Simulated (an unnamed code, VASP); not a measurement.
# One calculation of Fe, two programs

File INCAR:

```
SYSTEM = Fe
ALGO = Normal
EDIFF = 1E-7
ENCUT = 520
GGA = PS
ISIF = 2
ISMEAR = 0
LASPH = .True.
LCHARG = .False.
LREAL = .False.
LWAVE = .False.
NBANDS = 15
NELM = 100
PREC = Accurate
SIGMA = 0.15
```

KPOINTS

```
k-points
0
Gamma
  33 33 18
  0 0 0
```

The input POSCAR:

```
Fe
1.0
    2.5644030445      0.0000000000      0.0000000000
   -1.2822015223      2.2208381821      0.0000000000
    0.0000000000      0.0000000000      3.4464923507
Fe
2
Direct
    0.3333333333      0.6666666667      0.2500000000
    0.6666666667      0.3333333333      0.7500000000
```

Input for the unnamed code:

```yaml
crystal:
  lattice:
    - [2.5644030445, 0.0, 0.0]
    - [-1.2822015223, 2.2208381821, 0.0]
    - [0.0, 0.0, 3.4464923507]
  atoms:
    - { symbol: Fe, position: [0.3333333333, 0.6666666667, 0.25] }
    - { symbol: Fe, position: [0.6666666667, 0.3333333333, 0.75] }
basis:
  ecutwfc: 420
kpoints:
  mp_grid: { grid: [33, 33, 18] }
hamiltonian:
  xc: pbesol
scf:
  occupations: { method: gaussian, width: 0.15 }
output:
  forces: true
  stress: true
  eigenvalues: true
```

Alike in both runs: task single point; functional PBEsol; k mesh 33 × 33 × 18; occupations gaussian, width 0.15 eV; no spin polarisation.

|  | VASP | unnamed code |
| --- | --- | --- |
| version | VASP 6.6.1 | unnamed code |
| potentials or method | VASP PAW PBE potentials, release 64 (Fe) | scalar-relativistic, plane waves, PAW |
| plane-wave cutoff (eV) | 520 | 420 |
| valence electrons in the cell | 16 | 32 |

|  | VASP | unnamed code | unnamed code less VASP |
| --- | --- | --- | --- |
| gap on the k mesh at the Fermi level (eV) | none | none | - |
| pressure (GPa) | 8.6 | 9.3 | +0.62 |
| largest component of the traceless stress (GPa) | 42.41 | 43.85 | +1.434 |

A gap of «none» marks a metal or a gap that the smearing closes. The functional is the same, so the differences come from potentials, cutoffs and numerics. The two sets of potentials don't hold the same shells in valence.

Caveats: the PAW data sets were made with another functional, which shifts forces and pressure a little (VASP); the run has no spin polarisation. Spin polarisation is off, so any magnetic state and its effect on volume and gap are missing.
